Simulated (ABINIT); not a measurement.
The system is ZrO2.

```
CELL_PARAMETERS angstrom
0.00000 2.54507 2.54507
2.54507 0.00000 2.54507
2.54507 2.54507 0.00000
ATOMIC_POSITIONS crystal
Zr 0.00000 0.00000 0.00000
O 0.75000 0.75000 0.75000
O 0.25000 0.25000 0.25000
```

Measurements of this composition are mostly on another form, of space group No. 14.

Base run:

| Property | Result |
| --- | --- |
| Program | ABINIT 10.8.3 (patched build) |
| Functional | PBE |
| Potentials or basis | PseudoDojo NC SR PBE v0.5 stringent |
| Cutoff | 1252 eV |
| k mesh | 9 × 9 × 9 |
| Occupations | fermi-dirac, width 0.05 eV |
| Spin | no spin polarisation |

Its results: band gap on the k mesh 3.41 eV, indirect (least direct gap 3.89 eV); pressure 3.5 GPa.

The run is repeated on the same cell with these changes: potentials or basis from PseudoDojo NC SR PBE v0.5 stringent to SPMS NC PBE v1.0; cutoff from 1252 eV to 1088 eV. What comes out?

Band gap on the k mesh 3.39 eV, indirect (least direct gap 3.88 eV); pressure 4.4 GPa.

Caveats: an odd mesh through Γ misses points on the zone boundary, where band edges often lie.

Cost: of two timed runs behind this (PBE single point; inputs of 3 atoms), the shorter needed 52 s of wall time and the longer 74 s, on one thread of Arm Neoverse V2. Launch command: `abinit run.abi > log 2>&1`. The hosts were shared, so the times are rough.
